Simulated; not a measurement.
# YAs in the rocksalt structure

**What was measured.** A cell as deposited of cubic YAs (space group Fm-3m), temperature not stated, from the Crystallography Open Database (1963), has a = 5.786 Å and 24.21 Å³/atom.

Computed with an electronic-structure code (plane waves, PAW, 420 eV cutoff): PBE, scalar-relativistic, no spin polarisation, 10×10×10 k-mesh, Gaussian smearing of 0.05 eV; PAW files: the program's generated set soft_2.

```
Y As
1.0
     0.00000    2.91302    2.91302
     2.91302    0.00000    2.91302
     2.91302    2.91302    0.00000
Y As
1 1
Direct
  0.50000 0.50000 0.50000
  0.00000 0.00000 0.00000
```

The start was a prototype's sites filled with these elements; the Crystallography Open Database holds the compound in this structure.

The geometry was relaxed with PBE and stays fixed; the gap of the first row includes a band path, the others are on their meshes. A negative pressure means that the level wants a smaller cell.

```json
{"level": "PBE", "k-mesh": "10×10×10", "gap (eV)": "metal", "P (GPa)": "0.0", "rough cost (core-min)": "–"}
{"level": "PBE with spin–orbit coupling", "k-mesh": "10×10×10", "gap (eV)": "metal", "P (GPa)": "0.0", "rough cost (core-min)": "0.3"}
{"level": "r²SCAN", "k-mesh": "10×10×10, 500 eV", "gap (eV)": "metal", "P (GPa)": "-0.1", "rough cost (core-min)": "0.11"}
```

Problem. And under LDA (10×10×10): gap, pressure?

Solution. Gap zero (metallic), pressure -5.1 GPa; cost about 2.4 core-seconds.

Problem. Give the gap and the pressure for PBEsol (10×10×10).

Solution. Gap zero (metallic), pressure -3.0 GPa; cost about 2.4 core-seconds.

**Why the levels differ.**

To first order a pressure P at this geometry moves the equilibrium volume by ΔV/V ≈ P/B0, with B0 = 76 GPa from PBE's equation of state: PBEsol −3.04/76.2 = −4.0 %, about 23.7 Å³/atom; LDA −5.13/76.2 = −6.7 %, about 23.1 Å³/atom (from 24.72). These are estimates, not relaxations, and those over 6 % overshoot where the cell shrinks, since it stiffens.

The database's cell has 24.21 Å³/atom; among these estimates PBEsol comes closest, with PBE about as close.

The pressures rise from LDA over PBEsol to PBE. The gradient terms favour an uneven density and so weaken the binding; PBEsol's are smaller than PBE's, and LDA has none.

**Comparison.** The computed cell (5.826 Å, 24.72 Å³/atom) differs from the database's by +2.1 % in volume, about +0.7 % in length. PBE usually overestimates volumes by a few per cent.

Pressures are a third of the stress tensor's trace; costs are rough, on shared cores (Arm Neoverse V2).
